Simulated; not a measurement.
**MgCN2: what symmetry allows forces and stress to be**

```xyz
4
Lattice="1.6300 0.9411 4.7157 -1.6300 0.9411 4.7157 0.0000 -1.8822 4.7157" Properties=species:S:1:pos:R:3 pbc="T T T"
Mg    0.0900    0.0000    0.0000
C     0.0000    0.0000    7.0735
N     0.0000    0.0000    5.8484
N     0.0000    0.0000    8.2986
```

These are results of an electronic-structure code, DFT PBEsol, scalar-relativistic, plane waves, PAW, not measurements.

Settings: cutoff 420 eV, Γ-centred mesh 9×9×9 on the computed 4-atom cell, Gaussian smearing of 0.02 eV; no spin polarisation.

This distorted cell has space group C2, with 2 operations.

Q: Without a calculation: in which directions can each atom feel a force?

A: A force must be left unchanged by every operation that keeps its atom in place, so it lies in the space that those operations leave fixed. Atoms that the group maps onto each other feel forces of one size.
| atom | site symmetry | operations at the site | equivalent to atom | allowed force (Cartesian) |
| --- | --- | --- | --- | --- |
| Mg1 | 2 | 2 | 1 | along (1.00, 0.00, 0.00) |
| C2 | 2 | 2 | 2 | along (1.00, 0.00, 0.00) |
| N3 | 1 | 1 | 3 | any direction |
| N4 | 1 | 1 | 3 | any direction |

That leaves 5 independent force components of 12, tied by 1 condition that the forces sum to zero, so 4 remain. A relaxation in this cell that keeps the symmetry moves the atoms in these directions alone.

Q: And the stress tensor?

A: It must be invariant under the point group, which leaves 4 independent components: xz, xy vanish.

Q: Do the computed values obey this?

A: Yes. Forces (eV/Å):
```
Mg1 -0.462  0.000  0.000
C2   0.030  0.000  0.000
N3   0.216 -0.035 -0.344
N4   0.216  0.035  0.344
```

Stress (GPa, compression positive, xx yy zz yz xz xy): 0.33 0.05 3.30 -0.33 0.00 0.00. The program imposes the same operations on density, forces and stress, so this confirms the analysis and is no independent test of the calculation.

The PBEsol single point behind this (4 atoms in its input) took 23 s of wall time on one thread (processor not recorded). Launch command: `dft run input.yaml --threads 1 --pin off --max-ram 1331MiB --backend cpu --events-out ev --progress --plain --runs-dir out`. The program was a development build.
